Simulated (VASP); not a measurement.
Crystal: AlGaP2.

```xyz
4
Lattice="3.8655 0.0000 0.0000 0.0000 3.8655 0.0000 0.0000 0.0000 5.4556" Properties=species:S:1:pos:R:3 pbc="T T T"
Al    1.9327    1.9327    2.7278
Ga    0.0000    0.0000    0.0000
P     0.0000    1.9327    1.3660
P     1.9327    0.0000    4.0896
```

The cell comes from a database or a generator and needn't be the stable form of this composition.

| Quantity | Value |
| --- | --- |
| Program | VASP 6.6.1 |
| Task | relaxation of cell and atoms |
| Functional | PBE |
| Potentials or basis | VASP PAW PBE potentials, release 64 (Al, Ga_d, P) |
| Cutoff | 600 eV |
| k mesh | 8 × 8 × 6 |
| Occupations | gaussian, width 0.02 eV |
| Spin | no spin polarisation |

At the start: pressure 2.0 GPa; volume 20.38 Å³/atom.

Problem. How do energy, volume and symmetry change on relaxing?

Solution. Over 6 steps the energy falls by 3.1 meV/atom and the volume is 20.86 Å³/atom (+2.4 %); space group P-4m2 (No. 115, to 0.05 Å).

The path:
```csv
step,energy change (eV),largest force (eV/Å),pressure (GPa),volume (Å³)
1,0.0000,0.0562,1.96,81.52
2,-0.0093,0.0328,-0.92,84.49
3,-0.0121,0.0400,-0.05,83.51
4,-0.0121,0.0402,0.01,83.47
5,-0.0122,0.0154,0.02,83.46
6,-0.0123,0.0003,0.03,83.46
```

Final structure:
```
Al Ga P
1.0
     3.89508    0.00000    0.00000
     0.00000    3.89508    0.00000
     0.00000    0.00000    5.50099
Al Ga P
1 1 2
Direct
  0.50000 0.50000 0.50000
  0.00000 0.00000 0.00000
  0.00000 0.50000 0.25125
  0.50000 0.00000 0.74875
```

Run time: the PBE cell relaxation behind this (4 atoms in its input) needed 2.3 min of wall time on one MPI rank of Intel Xeon 6975P-C (Granite Rapids). Command: `mpirun -np 1 vasp_std > vasp.out`. The host was shared with other jobs, which can slow a run.
